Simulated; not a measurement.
# What a change of settings does: BaCuGe

First run: DFT, PBE, PAW with the program's default frozen-core files, scalar-relativistic.

Command: `dft run input.yaml --threads 2 --pin off --max-ram 6144MiB --backend cpu --events-out ev --progress --plain --runs-dir out` It took 15 s on 2 threads of Intel(R) Xeon(R) 6975P-C (Granite Rapids) (shared host), peak memory 0.48 GiB.

```yaml
crystal:
  lattice:
    - [4.2343221827, 0.0, 0.0]
    - [-2.1171610913, 3.667030578, 0.0]
    - [0.0, 0.0, 5.04550393]
  atoms:
    - { symbol: Ba, position: [0.0, 0.0, 0.0] }
    - { symbol: Cu, position: [0.3333333333, 0.6666666667, 0.5] }
    - { symbol: Ge, position: [0.6666666667, 0.3333333333, 0.5] }
kpoints:
  mp_grid: { grid: [10, 10, 7] }
scf:
  occupations: { method: fermi_dirac, width: 0.05 }
hamiltonian:
  xc: pbe
  pseudopotentials: { kind: paw }
output:
  forces: true
  stress: true
relax:
  f_tol: 0.005
  max_steps: 50
  cell: {}
```

The cell is Materials Project entry mp-1227964, used as a structure alone.

This run: cell and atoms relaxed.

It converges in 28 SCF iterations over all geometries at a pressure of 0.01 GPa, ending at 26.45 Å³/atom, cutoff 420 eV.

The input is then changed:

```diff
 scf:
-  occupations: { method: fermi_dirac, width: 0.05 }
+  occupations: { method: tetrahedron }
+  lower_state_search: standard
 hamiltonian:
   cell: {}
+basis:
+  ecutwfc: "44.1 Ry"
```

Question: Predict the outcome of the changed run.

Answer: It converges in 49 SCF iterations over all geometries, ending at 26.44 Å³/atom, cutoff 600 eV, free energy +3.0 meV/atom against the first run's. More than one line changes, and not each need have an effect.
